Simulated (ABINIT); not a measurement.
# HfS2 (P-3m1) in ABINIT: notebook

Aim: see how the results for HfS2 move with the level of theory and the settings. Levels: SOGGA, revPBE. Tasks: band structure.

Everything below comes from runs of ABINIT 10.8.3 (patched build). Logs are shortened: lines on timing, memory, paths and dates and some standing lists are left out, and cuts for length are marked. The log counts tension as positive stress, the text compression.

**Measured values to compare with.**

“Stress-Tuned Optical Transitions in Layered 1T-MX2 (M=Hf, Zr, Sn; X=S, Se) Crystals”, 2022, pmc:9565717 quotes, for a bulk crystal of HfS2: band gap 1.96 eV (indirect).

The results are compared with them further down.

**1. The structure**

It takes space group P-3m1 (No. 164, trigonal). Conventional cell: a = 3.640 Å, b = 3.640 Å, c = 6.056 Å, α = 90.00°, β = 90.00°, γ = 120.00°. Hf (site symmetry -3m) has 6 S at 2.54 Å as nearest neighbours. Around S (site symmetry 3m) lie 3 Hf at 2.54 Å.

The cell is a database's computed one.

**2. Band structure, SOGGA, spin-orbit coupling, no magnetisation**

run.abi

```
ndtset 2

pp_dirpath "./"
pseudos "Hf.GGA_PBE-JTH.xml, S.GGA_PBE-JTH.xml"

acell 3*1.0 Angstrom
rprim
     3.6396641800     0.0000000000     0.0000000000
    -1.8198320900     3.1520416411     0.0000000000
     0.0000000000     0.0000000000     6.0555624700
ntypat 2
znucl 72 16
natom 3
typat 1 2 2
xred
     0.0000000000     0.0000000000     0.0000000000
     0.3333333333     0.6666666667     0.2360479500
     0.6666666667     0.3333333333     0.7639520500

ecut 544.227725 eV
pawecutdg 40.0
pawxcdev 0

ixc -150130

occopt 3
tsmear 0.05 eV

nspinor 2
nspden 1
pawspnorb 1

nstep 100

iomode 3
prtwf 0
prteig 0
prtebands 0
enunit 1
prtden1 1

kptopt1 4
ngkpt1 8 8 5
nshiftk1 1
shiftk1 0.0 0.0 0.0
nband1 32
tolvrs1 1.0e-9

iscf2 -2
getden2 1
nband2 44
nbdbuf2 8
tolwfr2 1.0e-11
kptopt2 -7
ndivsm2 8
prteig2 1
kptbounds2
     0.0000000000     0.0000000000     0.0000000000
     0.5000000000     0.0000000000     0.0000000000
     0.3333333333     0.3333333333     0.0000000000
     0.0000000000     0.0000000000     0.0000000000
     0.0000000000     0.0000000000     0.5000000000
     0.5000000000     0.0000000000     0.5000000000
     0.3333333333     0.3333333333     0.5000000000
     0.0000000000     0.0000000000     0.5000000000
```

Potentials or basis: JTH PAW PBE v2.0.

Started as:

```sh
> abinit run.abi > log 2>&1
```

run.abo:

```text
.Version 10.8.3 of ABINIT
 DATASET    1 : space group P3 2 1 (#150); Bravais hP (primitive hexag.)
================================================================================
 Values of the parameters that define the memory need for DATASET  1.
     intxc =       0    ionmov =       0      iscf =      17    lmnmax =      18
     lnmax =       6     mgfft =      48  mpssoang =       3    mqgrid =    3258
     natom =       3  nloc_mem =       2    nspden =       1   nspinor =       2
    nsppol =       1      nsym =       6    n1xccc =       1    ntypat =       2
    occopt =       3   xclevel =       2
       mpw =        2020          nfft =       43200          nkpt =          59
 PAW method is used; the additional fine FFT grid is defined by:
   mgfftf=        72    nfftf =    115200
================================================================================
================================================================================

 DATASET    2 : space group P3 2 1 (#150); Bravais hP (primitive hexag.)
================================================================================
 Values of the parameters that define the memory need for DATASET  2.
     intxc =       0    ionmov =       0      iscf =      -2    lmnmax =      18
     lnmax =       6     mgfft =      48  mpssoang =       3    mqgrid =    3258
     natom =       3  nloc_mem =       2    nspden =       1   nspinor =       2
    nsppol =       1      nsym =       6    n1xccc =       1    ntypat =       2
    occopt =       3   xclevel =       2
       mpw =        2024          nfft =       43200          nkpt =          93
 PAW method is used; the additional fine FFT grid is defined by:
   mgfftf=        72    nfftf =    115200
================================================================================
================================================================================

--------------------------------------------------------------------------------
------------- Echo of variables that govern the present computation ------------
--------------------------------------------------------------------------------
 -outvars: echo values of preprocessed input variables --------
            acell      1.8897261259E+00  1.8897261259E+00  1.8897261259E+00 Bohr
              amu      1.78490000E+02  3.20660000E+01
             ecut      2.00000000E+01 Hartree
           enunit           1
           getden1          0
           getden2          1
             iscf1         17
             iscf2         -2
                       outvar_i_n : Printing only first  50 k-points.
              ixc     -150130
           jdtset        1    2
                       outvar_i_n : Printing only first  50 k-points.
           kptopt1          4
           kptopt2         -7
         kptrlatt        8    0    0      0    8    0      0    0    5
          kptrlen1     5.50237479E+01
          kptrlen2     3.00000000E+01
            natom           3
            nband1         32
            nband2         44
           nbdbuf1          0
           nbdbuf2          8
           ndtset           2
           ndivsm1          0
           ndivsm2          8
            ngfft          30      30      48
          ngfftdg          40      40      72
             nkpt1         59
             nkpt2         93
          nspinor           2
            nstep         100
             nsym           6
           ntypat           2
                       prtocc : prtvol=0, do not print more k-points.
           occopt           3
        pawcpxocc           2
        pawecutdg      4.00000000E+01 Hartree
        pawspnorb           1
         pawxcdev           0
        prtebands           0
           prteig1          0
           prteig2          1
            prtwf           0
            rprim      3.6396641800E+00  0.0000000000E+00  0.0000000000E+00
                      -1.8198320900E+00  3.1520416411E+00  0.0000000000E+00
                       0.0000000000E+00  0.0000000000E+00  6.0555624700E+00
[... 270 lines left out ...]
  3.04E-12  8.87E-12  3.26E-12  6.44E-12  5.28E-12  7.58E-12  4.44E-12  4.89E-12
  5.98E-12  6.25E-12  2.90E-12  7.04E-12  4.00E-12  5.26E-12  8.94E-11  6.38E-09
  4.69E-10  1.59E-08  7.64E-06  9.16E-05
 -2.2339E+00 -2.2339E+00 -1.2550E+00 -1.2550E+00 -1.0001E+00 -1.0001E+00
 -9.9632E-01 -9.9632E-01 -4.3615E-01 -4.3615E-01 -3.7376E-01 -3.7376E-01
 -1.2781E-01 -1.2781E-01 -6.0355E-02 -6.0355E-02 -5.9011E-02 -5.9011E-02
  3.5860E-02  3.5860E-02  4.1471E-02  4.1471E-02  4.3328E-02  4.3328E-02
[... 1370 lines left out ...]
  4.82E-12  5.13E-12  3.17E-12  7.75E-12  4.15E-12  5.87E-12  4.89E-12  4.37E-12
  3.09E-12  7.90E-12  4.31E-12  5.86E-12  4.56E-12  7.83E-12  4.67E-12  6.26E-12
  3.93E-12  6.00E-12  6.03E-12  7.86E-12  3.23E-12  4.79E-12  6.27E-12  8.96E-12
  3.68E-12  7.51E-12  6.54E-12  4.58E-12  5.11E-12  7.94E-12  3.66E-12  5.33E-12
  5.97E-12  9.20E-12  5.80E-12  3.76E-12  5.39E-12  4.92E-12  1.45E-11  4.26E-10
  5.46E-10  3.51E-09  5.11E-09  2.57E-09
 -2.2339E+00 -2.2339E+00 -1.2550E+00 -1.2550E+00 -1.0001E+00 -1.0001E+00
 -9.9632E-01 -9.9632E-01 -4.3021E-01 -4.3021E-01 -3.8413E-01 -3.8413E-01
 -9.4390E-02 -9.4390E-02 -5.9415E-02 -5.9415E-02 -5.8041E-02 -5.8041E-02
 -1.8576E-02 -1.8576E-02  3.4924E-02  3.4924E-02  3.9920E-02  3.9920E-02
  1.1180E-01  1.1180E-01  1.1282E-01  1.1282E-01  1.4857E-01  1.4857E-01
  2.5726E-01  2.5726E-01  2.5990E-01  2.5990E-01  2.6133E-01  2.6133E-01
  3.0800E-01  3.0800E-01  3.6789E-01  3.6789E-01  3.8703E-01  3.8703E-01
  4.0157E-01  4.0157E-01

--- !ResultsGS
iteration_state: {dtset: 2, }
comment   : Summary of ground state results
lattice_vectors:
- [  6.8779685,   0.0000000,   0.0000000, ]
- [ -3.4389842,   5.9564954,   0.0000000, ]
- [  0.0000000,   0.0000000,  11.4433546, ]
lattice_lengths: [   6.87797,    6.87797,   11.44335, ]
lattice_angles: [ 90.000,  90.000, 120.000, ] # degrees, (23, 13, 12)
lattice_volume:   4.6881808E+02
convergence: {deltae:  0.000E+00, res2:  0.000E+00, residm:  1.000E-11, diffor:  0.000E+00, }
etotal    :  -7.08029012E+01
entropy   :   0.00000000E+00
fermie    :   6.25843033E-02
cartesian_stress_tensor: null
pressure_GPa: null
xred      :
- [  0.0000E+00,   0.0000E+00,   0.0000E+00, Hf]
- [  3.3333E-01,   6.6667E-01,   2.3605E-01,  S]
- [  6.6667E-01,   3.3333E-01,   7.6395E-01,  S]
cartesian_forces: null
force_length_stats: {min: null, max: null, mean: null, }
...

 Integrated electronic density in atomic spheres:
 ------------------------------------------------
 Atom  Sphere_radius  Integrated_density
    1        2.41119          9.41101605
    2        1.90380          3.58416513
    3        1.90380          3.58416513

================================================================================

 ----iterations are completed or convergence reached----

 Mean square residual over all n,k,spin=   59.113E-13; max=  99.999E-13
 reduced coordinates (array xred) for    3 atoms
       0.000000000000      0.000000000000      0.000000000000
       0.333333333333      0.666666666667      0.236047950000
       0.666666666667      0.333333333333      0.763952050000

 cartesian coordinates (angstrom) at end:
    1      0.00000000000000     0.00000000000000     0.00000000000000
    2      0.00000000000000     2.10136109406667     1.42940310714044
    3      1.81983209000000     1.05068054703333     4.62615936285956
 length scales=  1.889726125908  1.889726125908  1.889726125908 bohr
              =  1.000000000000  1.000000000000  1.000000000000 angstroms
 Eigenvalues (   eV  ) for nkpt=  93  k points:
 kpt#   1, nband= 44, wtk=  1.00000, kpt=  0.0000  0.0000  0.0000 (reduced coord)
 -60.78799  -60.78799  -34.15083  -34.15083  -27.21527  -27.21527  -27.11121  -27.11121
 -11.86820  -11.86820  -10.17059  -10.17059   -3.47790   -3.47790   -1.64234   -1.64234
  -1.60578   -1.60578    0.97581    0.97581    1.12847    1.12847    1.17902    1.17902
   3.05610    3.05610    3.10216    3.10216    3.81428    3.81428    6.45316    6.45316
   6.67549    6.67549    6.75359    6.75359    6.79547    6.79547   10.45011   10.45011
  10.76769   10.76769   12.65032   12.65220
 kpt#   2, nband= 44, wtk=  1.00000, kpt=  0.0333  0.0000  0.0000 (reduced coord)
 -60.78792  -60.78792  -34.15124  -34.15124  -27.21548  -27.21548  -27.11301  -27.11301
 -11.85478  -11.85478  -10.17275  -10.17275   -3.46205   -3.46205   -1.65300   -1.65300
  -1.60720   -1.60720    0.92651    0.92651    1.10055    1.10055    1.12896    1.12896
   3.08511    3.08511    3.13586    3.13586    3.83435    3.83435    6.49249    6.49249
   6.52676    6.52676    6.71427    6.71427    7.04739    7.04739   10.45756   10.45756
  10.78032   10.78032   12.60045   12.60399
 kpt#   3, nband= 44, wtk=  1.00000, kpt=  0.0667  0.0000  0.0000 (reduced coord)
 -60.78772  -60.78772  -34.15245  -34.15245  -27.21615  -27.21615  -27.11826  -27.11826
 -11.81488  -11.81488  -10.17913  -10.17913   -3.41487   -3.41487   -1.70142   -1.70142
[... 620 lines left out ...]
 kpt#  92, nband= 44, wtk=  1.00000, kpt=  0.0185  0.0185  0.5000 (reduced coord)
 -60.78793  -60.78793  -34.15116  -34.15116  -27.21561  -27.21561  -27.11286  -27.11286
 -11.69415  -11.69415  -10.45291  -10.45291   -2.55727   -2.55727   -1.65671   -1.65671
  -1.58618   -1.58618   -0.44792   -0.44792    0.88733    0.88733    1.02895    1.02895
   3.06765    3.06765    3.10183    3.10183    4.07819    4.07819    6.83908    6.83908
   7.02879    7.02879    7.30786    7.30786    8.40333    8.40333   10.05030   10.05030
  10.52991   10.52991   10.92777   10.92777
 kpt#  93, nband= 44, wtk=  1.00000, kpt=  0.0000  0.0000  0.5000 (reduced coord)
 -60.78799  -60.78799  -34.15077  -34.15077  -27.21542  -27.21542  -27.11119  -27.11119
 -11.70649  -11.70649  -10.45271  -10.45271   -2.56848   -2.56848   -1.61675   -1.61675
  -1.57938   -1.57938   -0.50548   -0.50548    0.95032    0.95032    1.08628    1.08628
   3.04233    3.04233    3.06986    3.06986    4.04281    4.04281    7.00042    7.00042
   7.07224    7.07224    7.11106    7.11106    8.38112    8.38112   10.01084   10.01084
  10.53163   10.53163   10.92722   10.92722

== END DATASET(S) ==============================================================
================================================================================

 -outvars: echo values of variables after computation  --------
            acell      1.8897261259E+00  1.8897261259E+00  1.8897261259E+00 Bohr
           etotal1    -7.0802901249E+01
            fcart1     6.5248074992E-29 -2.2602596197E-29 -0.0000000000E+00
                      -1.1092172749E-28 -1.2431427908E-28 -1.7662037918E-03
                       4.5673652494E-29  1.4691687528E-28  1.7662037918E-03
            rprim      3.6396641800E+00  0.0000000000E+00  0.0000000000E+00
                      -1.8198320900E+00  3.1520416411E+00  0.0000000000E+00
                       0.0000000000E+00  0.0000000000E+00  6.0555624700E+00
           strten1     1.1053539281E-04  1.1053539298E-04  3.2936987055E-05
                       0.0000000000E+00  0.0000000000E+00  0.0000000000E+00
           xangst      0.0000000000E+00  0.0000000000E+00  0.0000000000E+00
                       1.0986646858E-17  2.1013610941E+00  1.4294031071E+00
                       1.8198320900E+00  1.0506805470E+00  4.6261593629E+00
             xred      0.0000000000E+00  0.0000000000E+00  0.0000000000E+00
                       3.3333333333E-01  6.6666666667E-01  2.3604795000E-01
                       6.6666666667E-01  3.3333333333E-01  7.6395205000E-01
 Calculation completed.
```

It took 10 min on 1 thread of Arm Neoverse V2, shared host; peak memory 0.36 GiB.

Results:

| Item | Value |
| --- | --- |
| Free energy | -1926.6451 eV |
| Pressure | -2.5 GPa |
| Largest force | 0.091 eV/Å |
| Band gap on the k mesh | 1.07 eV, indirect (least direct gap 1.82 eV) |
| Band gap along the path | 1.05 eV, indirect (least direct gap 1.88 eV) |
| Valence electrons inside the program's atomic spheres | Hf 9.41; S 3.58 |

Forces on the atoms (eV/Å):
```
Hf   0.000  0.000  0.000
S    0.000  0.000 -0.091
S    0.000  0.000  0.091
```

Levels at the corners of the path, in eV from the valence-band top:
| point | band 20 | band 21 | band 22 | band 23 | band 24 | band 25 | band 26 | band 27 | band 28 | band 29 |
| --- | --- | --- | --- | --- | --- | --- | --- | --- | --- | --- |
| Γ | -0.20 | -0.05 | -0.05 | 0.00 | 0.00 | 1.88 | 1.88 | 1.92 | 1.92 | 2.64 |
| M | -2.45 | -1.83 | -1.83 | -1.26 | -1.26 | 1.20 | 1.20 | 3.85 | 3.85 | 4.12 |
| K | -2.12 | -2.07 | -2.07 | -1.66 | -1.66 | 2.49 | 2.49 | 3.54 | 3.54 | 3.79 |
| Γ | -0.20 | -0.05 | -0.05 | 0.00 | 0.00 | 1.88 | 1.88 | 1.92 | 1.92 | 2.64 |
| A | -1.68 | -0.23 | -0.23 | -0.09 | -0.09 | 1.86 | 1.86 | 1.89 | 1.89 | 2.86 |
| L | -2.34 | -1.17 | -1.17 | -0.89 | -0.89 | 1.05 | 1.05 | 3.86 | 3.86 | 4.13 |
| H | -2.08 | -1.81 | -1.81 | -1.80 | -1.80 | 2.65 | 2.65 | 3.25 | 3.25 | 3.47 |
| A | -1.68 | -0.23 | -0.23 | -0.09 | -0.09 | 1.86 | 1.86 | 1.89 | 1.89 | 2.86 |

Caveat: the PAW data sets were made with another functional, which shifts forces and pressure a little.

**3. Band structure, revPBE, spin-orbit coupling, no magnetisation**

Edit run.abi of step 2 so:

```diff
@@ -1,3 +1,5 @@
+# Datasets: ground state, then fixed potential
 ndtset 2
 
+# Pseudopotentials
 pp_dirpath "./"
@@ -5,7 +7,8 @@
 
-acell 3*1.0 Angstrom
+# Structure
+acell 3.63966418 3.63966418 6.05556247 Angstrom
 rprim
-     3.6396641800     0.0000000000     0.0000000000
-    -1.8198320900     3.1520416411     0.0000000000
-     0.0000000000     0.0000000000     6.0555624700
+     1.0000000000     0.0000000000     0.0000000000
+    -0.5000000000     0.8660254038     0.0000000000
+     0.0000000000     0.0000000000     1.0000000000
 ntypat 2
@@ -19,3 +22,4 @@
 
-ecut 544.227725 eV
+# Plane-wave basis
+ecut 20.0
 pawecutdg 40.0
@@ -23,4 +27,6 @@
 
-ixc -150130
+# Exchange and correlation
+ixc 14
 
+# Bands and occupations
 occopt 3
@@ -28,2 +34,3 @@
 
+# Spin
 nspinor 2
@@ -32,4 +39,6 @@
 
+# SCF cycle
 nstep 100
 
+# Output
 iomode 3
@@ -38,5 +47,5 @@
 prtebands 0
-enunit 1
 prtden1 1
 
+# Dataset 1
 kptopt1 4
@@ -48,2 +57,3 @@
 
+# Dataset 2: bands along G-M-K-G-A-L-H-A
 iscf2 -2
@@ -56,2 +66,3 @@
 prteig2 1
+prtvol2 -3
 kptbounds2
```

Potentials or basis: JTH PAW PBE v2.0.

Started as:

```sh
> abinit run.abi > log 2>&1
```

Run time: 9.9 min. Hardware: 1 thread of Arm Neoverse V2, shared host; peak memory 0.36 GiB.

Results (log left out):

```
Free energy                                           : -1925.8005 eV
Pressure                                              : 3.2 GPa
Largest force                                         : 0.234 eV/Å
Band gap on the k mesh                                : 1.23 eV, indirect (least direct gap 1.96 eV)
Band gap along the path                               : 1.21 eV, indirect (least direct gap 2.00 eV)
Valence electrons inside the program's atomic spheres : Hf 9.39; S 3.62
```

Forces on the atoms (eV/Å):
```
Hf   0.000  0.000  0.000
S    0.000  0.000  0.234
S    0.000  0.000 -0.234
```

Stress tensor (GPa, compression positive):
```
2.90 0.00 0.00
0.00 2.90 0.00
0.00 0.00 3.75
```

Levels at the corners of the path, in eV from the valence-band top:
```tsv
point	band 20	band 21	band 22	band 23	band 24	band 25	band 26	band 27	band 28	band 29
Γ	-0.20	-0.04	-0.04	0.00	0.00	2.00	2.00	2.05	2.05	2.78
M	-2.38	-1.76	-1.76	-1.23	-1.23	1.35	1.35	3.95	3.95	4.23
K	-2.06	-2.02	-2.02	-1.61	-1.61	2.65	2.65	3.63	3.63	3.89
Γ	-0.20	-0.04	-0.04	0.00	0.00	2.00	2.00	2.05	2.05	2.78
A	-1.58	-0.22	-0.22	-0.09	-0.09	1.99	1.99	2.02	2.02	3.01
L	-2.28	-1.14	-1.14	-0.87	-0.87	1.21	1.21	3.97	3.97	4.24
H	-2.00	-1.78	-1.78	-1.77	-1.77	2.79	2.79	3.37	3.37	3.61
A	-1.58	-0.22	-0.22	-0.09	-0.09	1.99	1.99	2.02	2.02	3.01
```

Caveat: the PAW data sets were made with another functional, which shifts forces and pressure a little; this functional lacks dispersion, which binds the layers, so the pressure and a relaxed spacing across them are unreliable.

**4. How close it comes**

Step 2. Measured gap of HfS2: 1.96 eV (indirect; quoted in “Stress-Tuned Optical Transitions in Layered 1T-MX2 (M=Hf, Zr, Sn; X=S, Se) Crystals”, 2022, pmc:9565717). This calculation gives 1.05 eV (-0.91 eV). The value is that of SOGGA, without temperature or zero-point motion. The cell is a database's relaxed one, not the measured one, which moves gaps too.

Step 3. Against the measured gap of HfS2, 1.96 eV (indirect; quoted in “Stress-Tuned Optical Transitions in Layered 1T-MX2 (M=Hf, Zr, Sn; X=S, Se) Crystals”, 2022, pmc:9565717), the calculated 1.21 eV is off by -0.75 eV. The value is that of revPBE, without temperature or zero-point motion. Semilocal functionals fall short of measured gaps as a rule. The cell is a database's relaxed one, not the measured one, which moves gaps too.
